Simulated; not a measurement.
A (100) slab of TaRu (Pm-3m (No. 221)), 8 planes, outer planes Ru (top) and Ta (bottom), with 8 atoms (Ta4Ru4) in a surface cell of A = 9.953 Å², as cut from the bulk:

```xyz
8
Lattice="3.1549 0.0000 0.0000 0.0000 3.1549 0.0000 0.0000 0.0000 26.0420" Properties=species:S:1:pos:R:3 pbc="T T T"
Ta    1.5774    1.5774    7.5000
Ru    0.0000    0.0000    9.0774
Ta    1.5774    1.5774   10.6549
Ru    0.0000    0.0000   12.2323
Ta    1.5774    1.5774   13.8097
Ru    0.0000    0.0000   15.3872
Ta    1.5774    1.5774   16.9646
Ru    0.0000    0.0000   18.5420
```

The calculation used DFT r2SCAN, scalar-relativistic, plane waves, PAW. Settings: cutoff 500 eV, Γ-centred mesh 11×11×1 on the computed 8-atom cell, Gaussian smearing of 0.10 eV; no spin polarisation. The cell repeats along c with a dipole correction in the vacuum.

Against the same 8 atoms in the bulk, the slab as cut lies 4.069 eV higher and the relaxed slab 3.404 eV higher.

Problem. Work out the surface energy before and after relaxation.

Solution. The slab has two faces, so γ = (E_slab − N·E_bulk)/(2A), the mean of both. As cut: 4.069/(2 × 9.953) = 0.2044 eV/Å², and 1 eV/Å² = 16.02 J/m², so γ = 3.27 J/m². Relaxed: 3.404/(2 × 9.953) = 0.1710 eV/Å² = 2.74 J/m². Relaxation recovers 16 % of the cost of cutting.

Problem. What is the ideal work of this cut, per area?

Solution. Griffith's ideal work is 2γ: 6.55 J/m² if the new faces stay rigid, 5.48 J/m² if they relax. One thickness was run, 8 planes, so γ can still shift with it.

Wall-clock times, where recorded: r2SCAN single point (2 runs, 2 to 8 atoms), 3.2 to 52 s each on 2 threads of Intel Xeon Platinum 8488C (Sapphire Rapids); r2SCAN cell relaxation (2 atoms), 45 s on one thread of Arm Neoverse V2; r2SCAN relaxation (8 atoms), 5.5 min on 2 threads of Intel Xeon Platinum 8488C (Sapphire Rapids). Each time covers all that its run computed. The hosts were shared, so the times are rough. The program was a development build.
